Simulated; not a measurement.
# Ba3B2O6: ¹¹B nuclear quadrupole resonance

Cell: a Materials Project structure (computed, not necessarily an observed phase), atoms as given.

```
Ba B O
1.0
     5.27462    0.00000    0.00000
     0.00000    7.15440    0.00000
     0.00000    0.00000   10.30437
Ba B O
6 4 12
Direct
  0.50000 0.50000 0.50000
  0.00000 0.50000 0.81080
  0.00000 0.50000 0.18920
  0.50000 0.00000 0.31080
  0.50000 0.00000 0.68920
  0.00000 0.00000 0.00000
  0.52849 0.26568 0.00000
  0.02849 0.23432 0.50000
  0.97151 0.76568 0.50000
  0.47151 0.73432 0.00000
  0.27197 0.31013 0.00000
  0.15829 0.26549 0.38257
  0.15829 0.26549 0.61743
  0.65829 0.23451 0.88257
  0.65829 0.23451 0.11743
  0.77197 0.18987 0.50000
  0.22803 0.81013 0.50000
  0.34171 0.76549 0.11743
  0.34171 0.76549 0.88257
  0.84171 0.73451 0.61743
  0.84171 0.73451 0.38257
  0.72803 0.68987 0.00000
```

Sites (sets of like atoms) are named by element and the number of their first atom in this list.

Level of theory: DFT, PBE, plane waves and PAW, scalar-relativistic, 420 eV cutoff, Γ-centred 4×3×3 k-points, Fermi–Dirac smearing 0.02 eV.

¹¹B: I = 3/2, Q = 40.59 mb (year-2017 value). Static lattice, zero field.

Question: At which frequencies do the ¹¹B NQR lines lie?

Answer: For I = 3/2 there is one line, ν = (|C_Q|/2)(1 + η²/3)^½.

| site | atoms | V_zz (10²¹ V/m²) | C_Q (MHz) | η | line frequencies (MHz) |
| --- | --- | --- | --- | --- | --- |
| B | 7, 8, 9, 10 | 2.49 | 2.45 | 0.06 | 1.22 |

Question: And for 10B (I = 3, Q = 84.59 mb) on B?

Answer: C_Q scales with Q to 5.10 MHz, with lines at 0.00133, 0.0571, 0.228, 0.285, 0.737, 0.738, 0.794, 0.795, 1.27, 1.27, 1.28, 1.28 MHz.

At B V_zz stands upright on the plane through its three neighbours (within 1°).

The run behind this (22 atoms in its input) took 48 s (wall time) on one thread of Arm Neoverse V1. The command was `dft run input.yaml --threads 1 --pin off --max-ram 2560MiB --backend cpu --events-out ev --progress --plain --runs-dir out`. The host was shared, and the program was a development build.
